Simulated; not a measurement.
HgS under changes of volume

One of the cells (21.736 Å³/atom); the others are scaled copies at fixed shape and fractional positions:

```
CELL_PARAMETERS angstrom
0.00000 2.79076 2.79076
2.79076 0.00000 2.79076
2.79076 2.79076 0.00000
ATOMIC_POSITIONS crystal
Hg 0.00000 0.00000 0.00000
S 0.50000 0.50000 0.50000
```

Measurements of this composition are mostly on another form, of space group No. 152.

| Property | Result |
| --- | --- |
| Program | unnamed code |
| Functional | PBE |
| Dispersion | D4 |
| Potentials or basis | built-in PAW |
| Cutoff | 420 eV (not typed: the program's choice for these potentials) |
| k mesh | 8 × 8 × 8 |
| Occupations | fermi-dirac, width 0.05 eV |
| Spin | no spin polarisation |

```tsv
volume (Å³/atom)	energy over the lowest point (meV/atom)	pressure (GPa)
20.431	0.34	1.0
20.866	0.00	-0.6
21.301	?	?
21.736	11.21	-3.3
22.170	21.81	-4.4
22.605	35.22	-5.4
23.040	51.07	-6.2
```

Task: What does the run at 21.301 Å³/atom give?

Result: Energy over the lowest point 3.79 meV/atom; pressure -2.1 GPa.

Worked out: A Birch-Murnaghan fit of order 3 (a polynomial in V^(-2/3)) to the other rows has its minimum at 20.68 Å³/atom with B0 = V·E''(V) = 77 GPa and B' = 5.2. It gives 3.79 meV/atom at 21.301 Å³/atom, against the run's 3.79, and -dE/dV = -2.1 GPa, against -2.1.

Energies are extrapolated to zero smearing.

Caveats: pairwise dispersion overbinds metals, which lowers pressure and volume.

Run times: 7 timed runs behind this (PBE+D4 single point; inputs of 2 atoms) took 0.79 to 1 s of wall time each (median 0.81 s), on 2 threads of Arm Neoverse V1. Launch command: `dft run input.yaml --threads 2 --pin off --max-ram 5120MiB --backend cpu --events-out ev --progress --plain --runs-dir out`. The hosts were shared, and the program was a development build.
